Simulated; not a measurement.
TiS2: the effect of functional

TiS2:

```
CELL_PARAMETERS angstrom
3.38910 0.00000 0.00000
-1.69455 2.93505 0.00000
0.00000 0.00000 5.65678
ATOMIC_POSITIONS crystal
Ti 0.00000 0.00000 0.00000
S 0.66667 0.33333 0.75000
S 0.33333 0.66667 0.25000
```

The cell isn't the ideal one: volume scaled by 0.98.

Alike in all runs:

```yaml
Program: an electronic-structure code
Task: single point
Potentials_or_basis: built-in PAW
k_mesh: 9 × 9 × 5
Occupations: fermi-dirac, width 0.05 eV
Spin: no spin polarisation
```

Question: One run gave: gap on the mesh none; pressure -1.7 GPa; largest force 0.05 eV/Å. Which functional did it use?
A. LDA
B. PBEsol
C. r2SCAN

Answer: B.

```csv
functional,cutoff,gap on the mesh (eV),pressure (GPa),largest force (eV/Å)
LDA,420 eV (not typed: the program's choice for these potentials),none,-4.5,0.21
PBEsol,420 eV (not typed: the program's choice for these potentials),none,-1.7,0.05
r2SCAN,500 eV (not typed: the program's choice for these potentials),0.08,2.0,0.08
```

Caveats: the PAW data sets come from PBE, with cores solved anew for the run's functional, which leaves a small shift of forces and pressure; odd divisions of the mesh miss points on the zone boundary, where band edges often lie, so the gap on the mesh can be too wide (some runs).

A k mesh can miss the band edges.

A gap of «none» marks a metal or a gap under the smearing width.

Wall-clock times with 3 atoms in the input: LDA single point, 0.49 s; PBEsol single point, 0.66 s; r2SCAN single point, 1.5 s. They ran on 2 threads of AMD EPYC 9R45 (Zen 5). Launch command: `dft run input.yaml --threads 2 --pin off --max-ram 5632MiB --backend cpu --events-out ev --progress --plain --runs-dir out`. This isn't a like-for-like benchmark. The hosts were shared with other jobs. The program was a development build.
